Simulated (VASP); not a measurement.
The system is Al2HgS4.

```xyz
7
Lattice="-2.7440 2.7440 5.1300 2.7440 -2.7440 5.1300 2.7440 2.7440 -5.1300" Properties=species:S:1:pos:R:3 pbc="T T T"
Hg    0.0000    0.0000    0.0000
S     1.3171   -1.2074    3.7244
S     1.2074    1.3171    6.5356
S     1.4269    3.9514   -1.4056
S     1.5366    1.4269    1.4056
Al    0.0000    2.7440    2.5650
Al    0.0000    0.0000    5.1300
```

Program: VASP 6.6.1. Alike in all runs: potentials or basis VASP PAW PBE potentials, release 64 (Hg, S, Al); no spin polarisation; cell as given; k mesh 7 × 7 × 7; cutoff (eV) 520.

Order these runs on this cell by their pressure, lowest first.
A. level PBE+D2; smearing fermi-dirac 0.1 eV; other keys AMIX = 0.2; BMIX = 0.0001; AMIX_MAG = 0.8; BMIX_MAG = 0.0001
B. level PBE; smearing fermi-dirac 0.05 eV
C. level RPBE; smearing gaussian 0.1 eV

A (-2.0 GPa), B (0.9 GPa), C (2.8 GPa).

Caveats: the PAW data sets were made with another functional, which shifts forces and pressure a little (some runs).

Time and hardware: 3 timed runs behind this (inputs of 7 atoms) needed 2.9 to 5.7 min of wall time each, on one MPI rank of Intel Xeon 6975P-C (Granite Rapids) or Intel Xeon Platinum 8259CL (Skylake/Cascade Lake). The hosts were shared with other jobs.
